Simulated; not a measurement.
# Ni (Nickel): how the settings move a single-point run

How sensitive is a single-point run of Ni (Nickel) to its settings? A reference run comes first, then one run with altered input.

Method: reference: DFT, PBE, PAW with the program's default frozen-core files, scalar-relativistic.

**1. The starting structure**

It takes space group Fm-3m (No. 225, cubic). Conventional cell: a = 3.524 Å, b = 3.524 Å, c = 3.524 Å, α = 90.00°, β = 90.00°, γ = 90.00°. Around Ni (site symmetry m-3m) lie 12 Ni at 2.49 Å.

Coordinates:

```xyz
1
Lattice="0.0000 1.7619 1.7619 1.7619 0.0000 1.7619 1.7619 1.7619 0.0000" Properties=species:S:1:pos:R:3 pbc="T T T"
Ni    0.0000    0.0000    0.0000
```

**2. The reference run**

Input file input.yaml:

```yaml
crystal:
  lattice:
    - [0.0, 1.761935, 1.761935]
    - [1.761935, 0.0, 1.761935]
    - [1.761935, 1.761935, 0.0]
  atoms:
    - { symbol: Ni, position: [0.0, 0.0, 0.0], spin: 0.6, spin_axis: [1.0, 0.0, 0.0] }
magnetization:
  noncollinear: true
  spin_spiral: { q: [0.0, 0.0, 0.0] }
kpoints:
  mp_grid: { grid: [16, 16, 16] }
scf:
  occupations: { method: fermi_dirac, width: 0.1 }
  lower_state_search: "off"
hamiltonian:
  xc: pbe
  pseudopotentials: { kind: paw }
output:
  eigenvalues: false
```

The run is started by

```console
$ dft run input.yaml --threads 2 --pin off --max-ram 5120MiB --backend cpu --events-out ev --progress --plain --runs-dir out
```

**3. Variant: mp_grid.grid [8, 8, 8]**

input.yaml: that of step 2 with these lines changed.

```diff
@@ -11,3 +11,3 @@
 kpoints:
-  mp_grid: { grid: [16, 16, 16] }
+  mp_grid: { grid: [8, 8, 8] }
 scf:
```

**Question.** What will these runs give? Wanted: for each run, ending; energy change; abs. moment.

As calculated:

| run | ending | energy change | abs. moment (μB) | cycles | time |
| --- | --- | --- | --- | --- | --- |
| reference | converged | 0 | 0.70 | 11 | 11 s |
| 1: mp_grid.grid [8, 8, 8] | converged | -2.0 meV/atom | 0.78 | 10 | 3.3 s |

Residual by cycle in the longest SCF loop of each run; runs are numbered as in the table. The quantity is the density residual dr2, in eV.

| cycle | reference | run 1 |
| --- | --- | --- |
| 1 | 0.0579 | 0.0487 |
| 2 | 0.00273 | 0.003 |
| 3 | 0.00622 | 0.0058 |
| 4 | 1.4e-4 | 3.1e-4 |
| 5 | 4.5e-6 | 1.2e-5 |
| 6 | 0.0025 | 0.0112 |
| 7 | 0.0014 | 6.3e-4 |
| 8 | 2.0e-4 | 7.2e-6 |
| 9 | 1.2e-5 | 1.2e-8 |
| 10 | 1.4e-7 | 4.2e-10 |
| 11 | 9.8e-10 | - |

Changing the k-point mesh moves the energy by -2.0 meV/atom, and the absolute moment goes from 0.70 to 0.78 μB. Sampling errors of the energy have no fixed sign. Cost: 10 SCF cycles against 11, 3.3 s against 11 s.

Hardware for the timed runs behind this: 2 threads of Arm Neoverse V1. The hosts were shared, and the program was a development build.
